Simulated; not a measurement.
## Lattice vibrations of Zr2AlC at Γ

Computed with an electronic-structure code, DFT PBE, scalar-relativistic, plane waves, PAW. Plane waves to 420 eV; Γ-centred k mesh 12×12×4; Fermi-Dirac smearing of 0.15 eV. No spin polarisation. Phonons by linear response, acoustic sum rule imposed.

Relaxed structure:
```yaml
crystal:
  lattice:
    - [3.31893, 0.00000, 0.00000]
    - [-1.65947, 2.87428, 0.00000]
    - [0.00000, 0.00000, 14.60806]
  atoms:
    - { symbol: Zr, position: [0.33333, 0.66667, 0.08671] }
    - { symbol: Zr, position: [0.66667, 0.33333, 0.58671] }
    - { symbol: Zr, position: [0.66667, 0.33333, 0.91329] }
    - { symbol: Zr, position: [0.33333, 0.66667, 0.41329] }
    - { symbol: Al, position: [0.33333, 0.66667, 0.75000] }
    - { symbol: Al, position: [0.66667, 0.33333, 0.25000] }
    - { symbol: C, position: [0.00000, 0.00000, 0.00000] }
    - { symbol: C, position: [0.00000, 0.00000, 0.50000] }
```

It was relaxed at this level from a Materials Project cell. In a metal, frequencies depend on the k mesh and the smearing, soft modes most.

Optical modes at Γ:
```csv
frequency (meV),degeneracy
8.2,2
12.8,1
17.0,2
19.8,2
22.1,2
23.0,2
26.6,1
30.5,1
35.6,1
38.2,1
63.4,1
63.8,1
69.0,2
69.2,2
```

All 21 optical modes at Γ are real: no displacement of atoms at fixed cell lowers the energy to second order. Strains and modes at other wave vectors aren't tested by this run.

Time and hardware: the PBE phonon run behind this took 4.4 min of wall time on one thread of AMD EPYC 9R45 (Zen 5), with a peak memory of 1.6 GiB. The command was `dft run input.yaml --threads 1 --pin off --max-ram 2560MiB --backend cpu --events-out ev --progress --plain --runs-dir out`. The host was shared, so the time is rough. The program was a development build.
